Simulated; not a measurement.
**Formation energy of SnP**

Method: PBE, scalar-relativistic; no spin polarisation; PAW, 420 eV, 12×12×12 k-mesh, Gaussian smearing of 0.05 eV; PAW files: the program's generated set soft_2.

The chain of runs began from a cell as deposited in COD, expanded in volume.

Symmetry: I4mm, No. 107, tetragonal system. The conventional cell has a = 3.865 Å, b = 3.865 Å, c = 6.090 Å, α = 90.00°, β = 90.00°, γ = 90.00°. Around Sn (site symmetry 4mm) lie 5 P at 2.64 to 2.76 Å. P (site symmetry 4mm) is surrounded by 5 Sn at 2.64 to 2.76 Å. (Neighbours are counted to 15 % beyond the shortest distance.)

The elements were computed in their standard states with the same datasets, cutoff and functional. Tin is taken as white (β) tin. Absolute energies hang on the potentials; compare differences alone.

Energy of the relaxed cell (2 atoms, smearing extrapolated to zero): -6779.938 eV. Elements, in eV/atom: Sn -6024.173, P -755.674.

Problem. What is the formation energy?

Solution. [-6779.938 − (1 × -6024.173 + 1 × -755.674)] / 2 = -0.05 eV/atom, or -4 kJ per mole of atoms.

The value is for 0 K, without zero-point energy. A negative value shows stability against the elements alone, not against other compounds or structures.

The calculation's cell holds 19 valence electrons, an odd number. Without magnetic order each band takes two, so one stays part-filled and the crystal must be a metal.

Spin polarisation wasn't tried.

Time and hardware: the PBE single point behind this (2 atoms in its input) took 30 s (wall time) on 2 threads of Arm Neoverse V2, with a peak memory of 0.51 GiB. Launch command: `dft run input.yaml --threads 2 --pin off --max-ram 2662MiB --backend cpu --events-out ev --progress --plain --runs-dir out`. The host was shared, so the time is rough. The program was a development build.
